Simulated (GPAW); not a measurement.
Crystal: Ta2CN.

```xyz
4
Lattice="3.1468 0.0000 0.0000 0.0000 3.1468 0.0000 0.0000 0.0000 4.4577" Properties=species:S:1:pos:R:3 pbc="T T T"
Ta    1.5734    1.5734    2.2288
Ta    0.0000    0.0000    0.0000
N     1.5734    1.5734    0.0000
C     0.0000    0.0000    2.2288
```

The cell comes from a database or a generator and needn't be the stable form of this composition.

Base run:

* Program: GPAW 26.7.0
* Functional: PBEsol
* Potentials or basis: PAW data sets generated in the run's folder for this functional
* Cutoff: 800 eV
* Basis: pw
* k mesh: 7 × 7 × 5
* Occupations: fermi-dirac, width 0.05 eV
* Spin: no spin polarisation

Its results: pressure -9.8 GPa.

Task: The run is repeated on the same cell with these changes: hubbard terms from none to Ta d U = 8 eV. What comes out?

Result: Pressure 13.3 GPa.

Caveats: U without spin polarisation on a metal has little footing (some runs).

Wall times with 4 atoms in the input: PBEsol band structure, 49 s; PBEsol+U band structure, 55 s. They ran on one thread of AMD EPYC 9R45 (Zen 5). The times give a sense of scale, and aren't a controlled comparison. The hosts were shared, so the times are rough.
